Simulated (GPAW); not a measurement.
Runs of GPAW 26.7.0 on CdI2. The structure is trigonal, space group P-3m1 (No. 164). Conventional cell: a = 4.244 Å, b = 4.244 Å, c = 6.859 Å, α = 90.00°, β = 90.00°, γ = 120.00°. I (site symmetry 3m) has 3 Cd at 2.99 Å as nearest neighbours. Cd (site symmetry -3m) has 6 I at 2.99 Å as nearest neighbours. 

```csv
task,level,potentials or basis,k mesh,band path,band points,gap on the mesh (eV),pressure (GPa),V0 of scaled cells (Å³/atom),B0 (GPa),largest force (eV/Å)
equation of state,LDA,"the program's PAW data sets (release 1.2.1) made for this functional, pw",6 × 6 × 3,-,-,-,-,33.89,(b),-
equation of state,PBEsol,"PAW data sets generated in the run's folder for this functional, pw",7 × 7 × 4,-,-,-,-,(a),35,-
band structure,LDA,"the program's PAW data sets (release 1.2.1) made for this functional, pw",6 × 6 × 3,"GMKGALHA,LM,KH",100,2.25,-1.8,-,-,0.23
band structure,PBEsol,"PAW data sets generated in the run's folder for this functional, pw",6 × 6 × 3,"GMKGALHA,LM,KH",100,2.36,(d),-,-,0.10
band structure,PBE,"GPAW PAW data sets (gpaw-data 1.2.1), pw",6 × 6 × 3,"GMKGALHA,LM,KH",100,2.43,1.8,-,-,(c)
```

Alike in all rows: no spin polarisation; cell as given; cutoff (eV) 600; smearing fermi-dirac 0.05 eV.

Estimate the missing entries.

(a) 35.24; (b) 41; (c) 0.11; (d) -0.4.

Caveats: this functional lacks dispersion, which binds the layers, so the pressure and a relaxed spacing across them are unreliable (some runs); spin-orbit coupling is left out, which moves the levels of the heavy elements (some runs); the cell was scaled at fixed shape and fractional positions, which overstates the stiffness of a crystal with free parameters, most of all of layers and chains (some runs).

A k mesh can miss the band edges, and the runs leave out spin-orbit coupling on Cd, I.

Wall times with 3 atoms in the input: PBE band structure, 4.3 min; PBEsol band structure, 4.9 min; LDA band structure, 5.3 min; LDA equation of state, 5.6 min; PBEsol equation of state, 7.9 min. They ran on one thread of Intel Xeon at 2.5 GHz (Skylake/Cascade Lake). The times give a sense of scale, and aren't a controlled comparison. The hosts were shared, so the times are rough.
